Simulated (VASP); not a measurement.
Sr3SnO:

```
CELL_PARAMETERS angstrom
5.12000 0.00000 0.00000
0.00000 5.12000 0.00000
0.00000 0.00000 5.12000
ATOMIC_POSITIONS crystal
Sn 0.00000 0.00000 0.00000
Sr 0.50000 0.50000 0.00000
Sr 0.50000 0.00000 0.50000
Sr 0.00000 0.50000 0.50000
O 0.50000 0.50000 0.50000
```

```yaml
Program: VASP 6.6.1
Task: relaxation of cell and atoms
Functional: PBE
Potentials_or_basis: VASP PAW PBE potentials, release 64 (Sn_d, Sr_sv, O)
Cutoff: 600 eV
k_mesh: 5 × 5 × 5
Occupations: fermi-dirac, width 0.05 eV
Spin: no spin polarisation
```

At the start: pressure 1.6 GPa; volume 26.84 Å³/atom.

How do energy, volume and symmetry change on relaxing?

Over 3 steps the energy falls by 4.6 meV/atom and the volume is 27.78 Å³/atom (+3.5 %); space group Pm-3m (No. 221, to 0.05 Å).

Step by step:
| step | energy change (eV) | largest force (eV/Å) | pressure (GPa) | volume (Å³) |
| --- | --- | --- | --- | --- |
| 1 | 0.0000 | 0.0000 | 1.63 | 134.22 |
| 2 | -0.0227 | 0.0000 | -0.21 | 139.60 |
| 3 | -0.0232 | 0.0000 | 0.00 | 138.91 |

Final structure:
```cif
data_structure
_symmetry_space_group_name_H-M 'P 1'
_symmetry_Int_Tables_number 1
_cell_length_a 5.1789
_cell_length_b 5.1789
_cell_length_c 5.1789
_cell_angle_alpha 90.000
_cell_angle_beta 90.000
_cell_angle_gamma 90.000
_cell_volume 138.91
loop_
_atom_site_label
_atom_site_type_symbol
_atom_site_fract_x
_atom_site_fract_y
_atom_site_fract_z
_atom_site_occupancy
Sn1 Sn 0.00000 0.00000 0.00000 1
Sr1 Sr 0.50000 0.50000 0.00000 1
Sr2 Sr 0.50000 0.00000 0.50000 1
Sr3 Sr 0.00000 0.50000 0.50000 1
O1 O 0.50000 0.50000 0.50000 1
```

The PBE cell relaxation behind this (5 atoms in its input) took 2 min on one MPI rank of Intel Xeon Platinum 8259CL (Skylake/Cascade Lake). Launch command: `mpirun -np 1 vasp_std > vasp.out`. The host was shared, so the time is rough.
